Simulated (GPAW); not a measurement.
The system is SnS2 (Berndtite-2T).

```
CELL_PARAMETERS angstrom
3.63900 0.00000 0.00000
-1.81950 3.15147 0.00000
0.00000 0.00000 5.86800
ATOMIC_POSITIONS crystal
Sn 0.00000 0.00000 0.00000
S 0.66667 0.33333 0.75000
S 0.33333 0.66667 0.25000
```

```yaml
Program: GPAW 26.7.0
Task: relaxation of cell and atoms
Functional: RPBE
Dispersion: D4
Potentials_or_basis: the program's PAW data sets (release 1.2.1) made for this functional
Cutoff: 600 eV
Basis: pw
k_mesh: 6 × 6 × 3
Occupations: fermi-dirac, width 0.05 eV
Spin: no spin polarisation
```

At the start: pressure 0.6 GPa; volume 22.43 Å³/atom.

Question: How do energy, volume and symmetry change on relaxing?

Answer: Over 12 steps the energy falls by 3.8 meV/atom and the volume is 21.77 Å³/atom (-2.9 %); space group P-3m1 (No. 164, to 0.05 Å).

The path:
```
step  energy change (eV)  largest force (eV/Å)  pressure (GPa)  volume (Å³)
   1              0.0000                0.2296            0.60        67.30
   2             -0.0016                0.1796            0.35        67.38
   3             -0.0040                0.0314           -0.39        67.57
   4             -0.0044                0.0193           -0.43        67.54
   5             -0.0068                0.0769           -0.63        66.88
   6             -0.0087                0.1094           -0.46        66.06
   7             -0.0098                0.0787           -0.03        65.36
   8             -0.0103                0.0282            0.23        65.20
   9             -0.0105                0.0024            0.32        65.21
  10             -0.0108                0.0265            0.32        65.24
  11             -0.0112                0.0313            0.21        65.29
  12             -0.0114                0.0148            0.06        65.31
```

Final structure:
```
Sn S
1.0
     3.64862    0.00000    0.00004
    -1.82431    3.15980   -0.00004
     0.00006   -0.00004    5.66512
Sn S
1 2
Cartesian
  0.0000 0.0000 0.0000
  1.8244 1.0532 4.1891
  0.0000 2.1065 1.4760
```

Caveat: the real-space grid changes only in steps as the cell moves.

The RPBE+D4 cell relaxation behind this (3 atoms in its input) needed 3.8 min of wall time on one thread of Intel Xeon Platinum 8488C (Sapphire Rapids). The host was shared, so the time is rough.
